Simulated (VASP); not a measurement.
# HgSe: single point with PBE

Crystal: HgSe.

```
Hg Se
1.0
     0.00000    2.90461    2.90461
     2.90461    0.00000    2.90461
     2.90461    2.90461    0.00000
Hg Se
1 1
Cartesian
  0.0000 0.0000 0.0000
  2.9046 2.9046 2.9046
```

Measurements of this composition are mostly on another form, of space group No. 216.

```yaml
Program: VASP 6.6.1
Task: single point
Functional: PBE
Potentials_or_basis: VASP PAW PBE potentials, release 64 (Hg_sv_GW, Se_GW)
Cutoff: 450 eV
k_mesh: 4 × 4 × 4
Occupations: gaussian, width 0.02 eV
Spin: no spin polarisation
```

| Item | Value |
| --- | --- |
| Pressure | -1.0 GPa |
| Band gap on the k mesh | none (metal or under the smearing width) |

Levels at points of the mesh, in eV from the Fermi level:
| k point | band 11 | band 12 | band 13 | band 14 | band 15 | band 16 |
| --- | --- | --- | --- | --- | --- | --- |
| (0.00, 0.00, 0.00) | -1.63 | -1.13 | -1.13 | -1.13 | 8.95 | 8.95 |
| (0.50, 0.00, 0.00) | -5.29 | 0.00 | 0.00 | 2.64 | 4.10 | 4.92 |
| (0.50, 0.50, 0.00) | -4.34 | -2.45 | -2.45 | -2.36 | 5.95 | 8.98 |

It took 12 s on 1 thread of Intel(R) Xeon(R) Platinum 8259CL CPU @ 2.50GHz (Skylake/Cascade Lake) (shared host), peak memory 0.16 GiB.

Caveat: the k mesh is coarse (spacing up to 0.47 Å⁻¹), so the values aren't converged. The run has no spin-orbit coupling, so splittings on Hg are missing.
